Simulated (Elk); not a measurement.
# ZnCu: Kohn–Sham core eigenvalues

```
Zn Cu
1.0
     2.92055    0.00000    0.00000
     0.00000    2.92055    0.00000
     0.00000    0.00000    2.92055
Zn Cu
1 1
Cartesian
  1.4603 1.4603 1.4603
  0.0000 0.0000 0.0000
```

Atoms are numbered in the order listed.

The cell is the one relaxed in the Materials Project (mp-987), not relaxed further here; entries there can be hypothetical.

Computed with Elk 11.2.3 with local patches, DFT, PBE, all-electron APW+lo, Dirac cores, scalar-relativistic bands.

Settings: a Γ-centred 10×10×10 k mesh, Fermi–Dirac smearing of 0.0816 eV, R·Kmax = 8 on the mean sphere radius, lmax = 10, no spin polarisation; no run of a second program bears this one out, and levels, gaps and moments can depend on Elk's basis and start.

Levels are Kohn–Sham eigenvalues in eV below the Fermi level. Cores are solved by the Dirac equation on point nuclei, without Breit or QED terms; the bands are scalar-relativistic. These are initial-state values: measured binding energies are usually larger (except deep s levels of the heaviest atoms), while splittings and shifts carry over better.

Zn1 (sphere radius 2.20 bohr, 28.61 e inside): 1s 9520.6, 2s 1155.29, 2p1/2 1017.06, 2p3/2 993.18, 3s 126.45

List the core levels of Cu2.

1s 8847.5, 2s 1060.99, 2p1/2 929.25, 2p3/2 908.75, 3s 113.17.

What are the spin–orbit splittings of the core shells of Cu2?

2p 20.5 eV.

Shifts from these values (positive: deeper below the Fermi level) under changes of the run:

| change | Zn1 1s (eV) | Zn1 3s (eV) | Cu2 1s (eV) | Cu2 3s (eV) |
| --- | --- | --- | --- | --- |
| volume scaled by 0.9405 | +0.12 | +0.15 | +0.15 | +0.19 |
| volume scaled by 1.03 | -0.05 | -0.07 | -0.07 | -0.09 |
| functional LDA | -18.73 | -0.85 | -18.04 | -0.84 |
| functional revPBE | +0.75 | +0.11 | +0.74 | +0.11 |

Timing: 5 timed runs behind this (inputs of 2 atoms) needed 31 to 66 s of wall time each (median 43 s), on one thread of Arm Neoverse V1 (where recorded). Some hosts were shared with other jobs.
